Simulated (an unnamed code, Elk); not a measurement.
**Ti by two all-electron programs**

```yaml
crystal:
  lattice:
    - [2.95000, 0.00000, 0.00000]
    - [-1.47500, 2.55477, 0.00000]
    - [0.00000, 0.00000, 4.68600]
  atoms:
    - { symbol: Ti, position: [0.33333, 0.66667, 0.25000] }
    - { symbol: Ti, position: [0.66667, 0.33333, 0.75000] }
```

Atoms are numbered in the order listed.

The cell is COD entry 9008517, as deposited and not checked against the literature; nothing was relaxed.

All numbers are computed: DFT, PBE, all-electron LAPW, scalar-relativistic (unnamed code); DFT, PBE, all-electron APW+lo, Dirac cores, scalar-relativistic bands (Elk 11.2.3 with local patches).

For LAPW: a Γ-centred 13×13×7 k mesh, Fermi–Dirac smearing of 0.08 eV, basis error target 0.5 meV/atom, no spin polarisation. Elk uses a Γ-centred 13×13×7 k mesh, Fermi–Dirac smearing of 0.0816 eV, R·Kmax = 8 on the mean sphere radius, lmax = 10.

Levels are in eV from the Fermi level of each run, named by the unnamed code's filling and matched by band index.

```csv
quantity,unnamed code,Elk,difference
"third level below zero at L (0.500, 0.000, 0.500)",-2.486,-2.486,0.000
"highest filled level at L (0.500, 0.000, 0.500)",-0.789,-0.788,+0.001
"lowest empty level at L (0.500, 0.000, 0.500)",1.293,1.291,-0.002
"third level below zero at M (0.500, 0.000, 0.000)",-2.101,-2.100,+0.001
"highest filled level at M (0.500, 0.000, 0.000)",-0.626,-0.628,-0.002
"lowest empty level at M (0.500, 0.000, 0.000)",0.509,0.509,0.000
"highest filled level at A (0.000, 0.000, 0.500)",-4.313,-4.317,-0.004
"lowest empty level at A (0.000, 0.000, 0.500)",0.088,0.090,+0.002
"third empty level at A (0.000, 0.000, 0.500)",0.694,0.700,+0.006
```

How closely do the listed levels (all under 8 eV) agree, and where least?

On average within 2 meV; the largest difference is 6 meV, for the third empty level at A (0.000, 0.000, 0.500). Mesh, smearing or basis can differ between the runs, so the differences give a measure of numerical error and don't rank the programs.

Wall times with 2 atoms in the input: unnamed code, 16 s, on one thread (processor not recorded). The unnamed code was a development build.
